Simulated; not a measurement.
# CuO (P4/mmm): reference runs

Aim: a first look at CuO with PBE, on the cell as given and on a disturbed one.

Program: an electronic-structure code. These are calculated values, not measurements. Logs are shortened: lines on timing, memory, paths and dates and some standing lists are left out, and cuts for length are marked.

## (1) The structure

It takes space group P4/mmm (No. 123, tetragonal). Conventional cell: a = 4.161 Å, b = 4.161 Å, c = 3.888 Å, α = 90.00°, β = 90.00°, γ = 90.00°. Cu (site symmetry mmm) has 4 O at 1.94 to 2.08 Å as nearest neighbours. Cu (site symmetry 4/mmm) is surrounded by 6 O at 1.94 to 2.08 Å. Around O (site symmetry 4/mmm) lie 6 Cu at 1.94 to 2.08 Å. Around O (site symmetry mmm) lie 4 Cu at 1.94 to 2.08 Å.

Measurements of this composition are mostly on another form, of space group No. 15.

## (2) Single point, PBE

File input.yaml:

```yaml
crystal:
  lattice:
    - [4.160937, 0.0, 0.0]
    - [0.0, 4.160937, 0.0]
    - [0.0, 0.0, 3.887643]
  atoms:
    - { symbol: Cu, position: [0.5, 0.0, 0.5] }
    - { symbol: Cu, position: [0.0, 0.5, 0.5] }
    - { symbol: Cu, position: [0.0, 0.0, 0.0] }
    - { symbol: O, position: [0.0, 0.0, 0.5] }
    - { symbol: O, position: [0.5, 0.0, 0.0] }
    - { symbol: O, position: [0.0, 0.5, 0.0] }
hamiltonian:
  xc: pbe
  pseudopotentials: { kind: paw }
kpoints:
  mp_grid: { grid: [7, 7, 7] }
scf:
  occupations: { method: fermi_dirac, width: 0.05 }
output:
  forces: true
  stress: true
  eigenvalues: true
```

Potentials or basis: built-in PAW.

Started as:

```sh
$ dft run input.yaml --threads 2 --pin off --max-ram 5632MiB --backend cpu --events-out ev --progress --plain --runs-dir out
```

Output:

```text
Warning: RAYON_NUM_THREADS=2 ignored (pool sized by the plan → 2); use --threads N
Engine: dft, x86_64-unknown-linux-gnu
Pseudopotentials: kind: paw
Pseudopotential: Cu, paw, valence charge 19, recommended cutoff 420 eV (normal), Cu.paw
Pseudopotential: O, paw, valence charge 6, recommended cutoff 420 eV (normal), O.paw
Functional definition: PBE
  parameter kappa = 0.804
  parameter beta = 0.06672455060314922
  exchange = pbe_x(kappa = kappa, mu = beta*pi^2/3)
  correlation = pbe_c(beta = beta)
Crystal: 6 atoms, lattice volume = 67.308 Å³
Basis set: ecut = 420 eV, 1309 PW (Γ), exchange–correlation on 60×60×54 points (8 copies of the dense FFT grid, shifted against one another)
Bands: 45, of which v1, the nominal top of the filled ones, is band 38 counted from 1 (37 counted from 0)
Symmetry: 16 space group operations
Space group: P4/mmm (ITA 123), of the structure as read, at distance tolerance 4.1e-5 Å
k-points: 40 of 343
Non-local potential: Cu, projectors of the file, l = 0: 3, l = 1: 2, l = 2: 3, l = 3: 1
Non-local potential: O, projectors of the file, l = 0: 2, l = 1: 2, l = 2: 1
PAW form: soft (Blöchl's): semilocal exchange-correlation on the pseudo side does not see the compensation charge
PAW one-centre angular grid: Cu, 590 points (default); XC on 64 Gauss nodes
PAW one-centre angular grid: O, 110 points (default); XC on 64 Gauss nodes
Initial density: superposition of atomic densities (neutral atoms: chi_scale 0, normalization atom), corrected by the library's trained network
Initial wavefunctions: pseudopotential atomic-orbital guess
Functional: x = pbe(κ = 0.804, μ = 0.2195149727645171), c = pbe(β = 0.06672455060314922)
SCF iter   1: F=—  HF=-21572.179111 eV  |F-HF|=—  |Δ(HF+E_count)|=         —  Δρ=7.13e-3  dr2=2.94e-2  ethr=1.77e-3  ⟨swp⟩=6.1  Hψ=6403  notcnv=0  defer=5
preconditioner: auto → LDOS  [metal: Δε(μ)=0.016 eV  Ē_g=11.036 eV  σ=0.050 eV  W_gap=0.08  n_scr=26 (ndim 8)  ℏωp=32.3 eV  f_vac=0.127  D(μ)=3.55/eV (n_scr^D=30)  β→1.0]
SCF iter   2: F=—  HF=-21572.177682 eV  |F-HF|=—  |Δ(HF+E_count)|=   1.43e-3  Δρ=2.45e-3  dr2=2.02e-3  ethr=3.92e-5  ⟨swp⟩=2.0  Hψ=3042  notcnv=0  defer=65
SCF iter   3: F=—  HF=-21572.178756 eV  |F-HF|=—  |Δ(HF+E_count)|=   1.07e-3  Δρ=3.48e-3  dr2=4.73e-3  ethr=2.69e-6  ⟨swp⟩=2.0  Hψ=3362  notcnv=0  defer=65
SCF iter   4: F=—  HF=-21572.177554 eV  |F-HF|=—  |Δ(HF+E_count)|=   1.20e-3  Δρ=4.28e-4  dr2=1.10e-4  ethr=2.69e-6  ⟨swp⟩=2.0  Hψ=3107  notcnv=0  defer=65
SCF iter   5: F=—  HF=-21572.177551 eV  |F-HF|=—  |Δ(HF+E_count)|=   3.36e-6  Δρ=1.36e-4  dr2=9.66e-6  ethr=1.47e-7  ⟨swp⟩=2.4  Hψ=2494  notcnv=0  defer=65
SCF iter   6: F=—  HF=-21572.177472 eV  |F-HF|=—  |Δ(HF+E_count)|=   7.86e-5  Δρ=3.77e-5  dr2=8.26e-7  ethr=1.29e-8  ⟨swp⟩=2.1  Hψ=2779  notcnv=0  defer=65
SCF iter   7: F=—  HF=-21572.177472 eV  |F-HF|=—  |Δ(HF+E_count)|=   3.34e-8  Δρ=2.21e-5  dr2=2.50e-7  ethr=1.10e-9  ⟨swp⟩=1.2  Hψ=1753  notcnv=0  defer=65
SCF iter   8: F=-21572.177472 eV  HF=-21572.177472 eV  |F-HF|=9.55e-8  |Δ(HF+E_count)|=   1.11e-8  Δρ=1.32e-5  dr2=8.30e-8  ethr=1.33e-10  ⟨swp⟩=8.8  Hψ=6721  notcnv=0
SCF 1 converged in 8 iterations: F = -21572.177472 eV  dr2 = 8.30e-8
SCF converged after 8 iterations
Free energy (F): -21572.177472 eV
Harris-Foulkes:  -21572.177472 eV  (|F-HF|=9.55e-8)
Internal energy: -21572.147176 eV  (E = F + TS)
E sigma→0 (E₀):  -21572.162324 eV
Entropy (-TS):   -0.030296 eV (-5.049 meV/atom)
Fermi energy:    10.034730 eV
--- Per-component energies (eV) ---
  E_band       = -1416.750307
  E_kinetic    = 1411.841405
  E_local      = -16077.891137  (includes V_loc(G=0)·N_el)
  E_nonlocal   = 1322.754168
  E_hartree    = 7005.221253
  E_xc         = -484.137257
  E_vxc        = -621.372741  (∫ρ·V_xc dr)
  E_paw        = -5463.103768  (= ΣΔE_a)
  E_vpaw       = -1462.512780  (= ΣTr[D̂ρ^β])
  E_aug_tail   = 0.008043  (compensation charges beyond the density's cutoff)
  E_ewald      = -9286.839884
  E_smearing   = -0.030296  (= −TS)
  E_closure    = -0.000000  (closes the sum)
  Σ components = -21572.177472   (vs F -21572.177472, Δ=0.00e0)
--- Forces (eV/Å), atoms counted from 1 ---
  atom   1  Cu     0.00000000    -0.00000000    -0.00000000
  atom   2  Cu    -0.00000000     0.00000000     0.00000000
  atom   3  Cu     0.00000000     0.00000000     0.00000000
  atom   4  O     -0.00000000     0.00000000     0.00000000
  atom   5  O      0.00000000    -0.00000000     0.00000000
  atom   6  O      0.00000000     0.00000000     0.00000000
  max |Σ_I F_I| component: 3.87e-28 eV/Å
--- Stress (GPa, compression-positive) ---
        2.092412       0.000000       0.000000
        0.000000       2.092412       0.000000
        0.000000       0.000000       1.076752
  P = ⅓ Tr σ = 1.7539 GPa (17.539 kbar)
--- Band table (eV; the first three rows and the last of 40) ---
  k-point 0: bands = ["-102.5988", "-102.0956", "-102.0946", "-60.0399", "-59.9352", "-59.9352", "-59.6154", "-59.6142", "-59.5304", "-59.5304", "-59.2979", "-59.2979", "-9.8017", "-7.7704", "-7.3428", "4.0932", "4.2440", "4.2440", "6.7369", "6.7369", "6.7958", "7.0632", "7.1514", "7.1522", "7.2281", "7.2281", "7.6971", "7.7191", "7.7766", "8.0038", "8.0038", "8.2487", "8.2820", "8.2820", "8.5104", "8.5592", "8.5592", "8.5674", "8.6586", "11.3186", "16.0924", "17.5369", "18.8005", "18.8005", "21.1385"]
  k-point 1: bands = ["-102.5988", "-102.0956", "-102.0946", "-60.0399", "-59.9351", "-59.9351", "-59.6155", "-59.6143", "-59.5304", "-59.5304", "-59.2979", "-59.2979", "-9.7339", "-7.7790", "-7.3019", "3.8207", "4.2659", "4.2659", "6.1105", "6.1401", "6.2679", "6.2679", "7.0951", "7.1872", "7.5841", "7.5841", "7.7461", "7.7774", "7.7774", "7.8093", "8.2340", "8.2683", "8.3506", "8.3506", "8.5106", "8.8106", "8.9492", "8.9492", "9.0544", "12.0055", "16.4148", "17.9672", "18.5838", "18.5838", "20.3410"]
  k-point 2: bands = ["-102.5988", "-102.0956", "-102.0946", "-60.0399", "-59.9350", "-59.9350", "-59.6156", "-59.6143", "-59.5305", "-59.5305", "-59.2979", "-59.2979", "-9.5684", "-7.8113", "-7.2075", "3.3750", "4.3379", "4.3379", "4.8912", "5.1636", "5.6992", "5.6992", "7.1812", "7.2264", "7.3276", "7.3276", "7.6630", "7.8763", "8.0807", "8.0807", "8.1945", "8.5110", "8.6168", "8.6168", "8.6697", "9.0753", "9.4615", "9.4615", "9.6843", "13.4616", "17.0711", "18.1085", "18.1085", "19.1014", "19.5628"]
  k-point 39: bands = ["-102.5988", "-102.0951", "-102.0951", "-60.0401", "-59.9353", "-59.9353", "-59.6148", "-59.6148", "-59.5357", "-59.5251", "-59.3028", "-59.2931", "-9.1950", "-7.3945", "-7.3567", "2.1826", "2.7518", "2.7602", "4.6961", "4.7697", "4.7736", "4.9883", "5.3206", "7.4495", "7.7375", "7.7874", "7.9619", "8.0225", "8.0254", "8.1848", "8.6247", "8.8338", "8.9728", "9.5694", "10.1174", "11.0472", "11.0962", "11.1541", "11.1814", "12.2836", "16.8741", "18.0963", "18.1718", "19.1213", "19.1387"]
```

It took 11 s on 2 threads of AMD EPYC (Zen 3), shared host; peak memory 0.42 GiB.

Results:

```yaml
Free_energy: -21572.1775 eV
Pressure: 1.8 GPa
Band_gap_on_the_k_mesh: none (metal or under the smearing width)
```

Stress tensor (GPa, compression positive):
```
2.09 0.00 0.00
0.00 2.09 0.00
0.00 0.00 1.08
```

Levels at points of the mesh, in eV from the Fermi level:
```
           k point  band 35  band 36  band 37  band 38  band 39  band 40  band 41  band 42
(0.00, 0.00, 0.00)    -1.52    -1.48    -1.48    -1.47    -1.38     1.28     6.06     7.50
```

Caveat: the pressure holds a Pulay correction of +0.7 GPa for the finite cutoff; an odd number of electrons without spin polarisation forces a metal; a magnetic or distorted state may lie lower; the run has no spin polarisation; semilocal functionals often make such compounds metallic where correlation or magnetic order opens a gap, which also shifts bond lengths. With open d or f shells a metallic result of PBE can be an artefact of self-interaction; +U or a hybrid may open a gap.

## (3) Single point, PBE (atoms moved at random, drawn with an rms of 0.05 Å)

File input.yaml:

```yaml
crystal:
  lattice:
    - [4.160937, 0.0, 0.0]
    - [0.0, 4.160937, 0.0]
    - [0.0, 0.0, 3.887643]
  atoms:
    - { symbol: Cu, position: [0.50463, 0.005465, 0.489061] }
    - { symbol: Cu, position: [-0.001276, 0.499507, 0.493658] }
    - { symbol: Cu, position: [0.01083, -0.004423, 8.4e-05] }
    - { symbol: O, position: [0.003459, -0.005174, 0.502268] }
    - { symbol: O, position: [0.504477, -0.006395, -0.000721] }
    - { symbol: O, position: [1.7e-05, 0.495809, 0.009119] }
hamiltonian:
  xc: pbe
  pseudopotentials: { kind: paw }
kpoints:
  mp_grid: { grid: [7, 7, 7] }
scf:
  occupations: { method: fermi_dirac, width: 0.05 }
output:
  forces: true
  stress: true
  eigenvalues: true
```

Potentials or basis: built-in PAW.

Started as:

```sh
$ dft run input.yaml --threads 2 --pin off --max-ram 5632MiB --backend cpu --events-out ev --progress --plain --runs-dir out
```

Output:

```text
Warning: RAYON_NUM_THREADS=2 ignored (pool sized by the plan → 2); use --threads N
Engine: dft, x86_64-unknown-linux-gnu
Pseudopotentials: kind: paw
Pseudopotential: Cu, paw, valence charge 19, recommended cutoff 420 eV (normal), Cu.paw
Pseudopotential: O, paw, valence charge 6, recommended cutoff 420 eV (normal), O.paw
Functional definition: PBE
  parameter kappa = 0.804
  parameter beta = 0.06672455060314922
  exchange = pbe_x(kappa = kappa, mu = beta*pi^2/3)
  correlation = pbe_c(beta = beta)
Crystal: 6 atoms, lattice volume = 67.308 Å³
Basis set: ecut = 420 eV, 1309 PW (Γ), exchange–correlation on 60×60×54 points (8 copies of the dense FFT grid, shifted against one another)
[... 43 lines left out ...]
  E_closure    = -0.000000  (closes the sum)
  Σ components = -21572.138416   (vs F -21572.138416, Δ=0.00e0)
--- Forces (eV/Å), atoms counted from 1 ---
  atom   1  Cu     0.01480931    -0.02947091     0.54599396
  atom   2  Cu    -0.01147461    -0.14101590     0.76481202
  atom   3  Cu    -0.18517211     0.01067345     0.00732678
  atom   4  O      0.03202099     0.10537268    -0.12071185
  atom   5  O      0.09858365     0.05865436    -0.44560185
  atom   6  O      0.05123793    -0.00422101    -0.75182123
  max |Σ_I F_I| component: 7.33e-6 eV/Å
--- Stress (GPa, compression-positive) ---
        2.189873       0.008868       0.004349
        0.008868       2.176829       0.085328
        0.004349       0.085328       1.976662
  P = ⅓ Tr σ = 2.1145 GPa (21.145 kbar)
--- Band table (eV; the first three rows and the last of 172) ---
  k-point 0: bands = ["-102.5964", "-102.1048", "-102.0944", "-60.0371", "-59.9344", "-59.9319", "-59.6290", "-59.6165", "-59.5379", "-59.5279", "-59.3051", "-59.2969", "-9.7954", "-7.7794", "-7.3550", "4.0961", "4.2420", "4.2468", "6.6528", "6.6806", "6.7798", "7.0158", "7.0546", "7.2198", "7.2506", "7.2748", "7.7256", "7.7471", "7.7699", "7.9550", "7.9986", "8.2448", "8.2782", "8.2936", "8.5071", "8.5294", "8.6237", "8.6357", "8.6974", "11.3181", "16.0890", "17.5198", "18.8058", "18.8096", "21.1096"]
  k-point 1: bands = ["-102.5964", "-102.1048", "-102.0944", "-60.0371", "-59.9343", "-59.9319", "-59.6291", "-59.6165", "-59.5380", "-59.5280", "-59.3051", "-59.2969", "-9.7275", "-7.7884", "-7.3143", "3.8234", "4.2639", "4.2693", "6.0664", "6.1019", "6.2522", "6.2776", "7.0925", "7.1863", "7.5595", "7.5795", "7.7068", "7.7137", "7.8133", "7.8590", "8.2369", "8.2822", "8.3580", "8.3758", "8.5094", "8.8088", "8.9415", "8.9743", "9.1012", "12.0043", "16.4111", "17.9440", "18.5898", "18.5976", "20.3396"]
  k-point 2: bands = ["-102.5964", "-102.1048", "-102.0944", "-60.0371", "-59.9343", "-59.9318", "-59.6291", "-59.6166", "-59.5380", "-59.5280", "-59.3051", "-59.2969", "-9.5613", "-7.8218", "-7.2203", "3.3778", "4.3361", "4.3410", "4.8825", "5.1491", "5.6849", "5.6925", "7.1721", "7.2209", "7.2970", "7.3215", "7.6714", "7.8749", "8.0672", "8.0775", "8.2122", "8.5102", "8.6181", "8.6301", "8.6807", "9.0869", "9.4540", "9.4712", "9.7028", "13.4557", "17.0657", "18.1134", "18.1183", "19.0716", "19.5765"]
  k-point 171: bands = ["-102.5965", "-102.1048", "-102.0945", "-60.0371", "-59.9343", "-59.9319", "-59.6290", "-59.6166", "-59.5385", "-59.5275", "-59.3058", "-59.2965", "-9.5099", "-7.6200", "-7.5221", "3.4899", "3.7517", "4.1492", "4.8573", "5.4374", "5.7851", "6.1499", "6.2705", "7.3465", "7.3795", "7.7451", "7.8300", "7.9231", "8.0109", "8.1035", "8.1552", "8.3392", "8.5687", "8.8339", "8.9494", "9.1113", "9.2177", "9.8514", "9.9501", "13.7295", "14.8319", "17.6594", "18.7533", "20.7477", "21.3678"]
```

Run time: 67 s. Hardware: 2 threads of AMD EPYC (Zen 3), shared host; peak memory 0.62 GiB.

What came out:

```yaml
Free_energy: -21572.1384 eV
Pressure: 2.1 GPa
Largest_force: 0.778 eV/Å
Band_gap_on_the_k_mesh: none (metal or under the smearing width)
```

Forces in eV/Å, atoms in the order of the input:
```
Cu   0.015 -0.029  0.546
Cu  -0.011 -0.141  0.765
Cu  -0.185  0.011  0.007
O    0.032  0.105 -0.121
O    0.099  0.059 -0.446
O    0.051 -0.004 -0.752
```

Caveat: the pressure holds a Pulay correction of +0.7 GPa for the finite cutoff; an odd number of electrons without spin polarisation forces a metal; a magnetic or distorted state may lie lower; the run has no spin polarisation; semilocal functionals often make such compounds metallic where correlation or magnetic order opens a gap, which also shifts bond lengths.
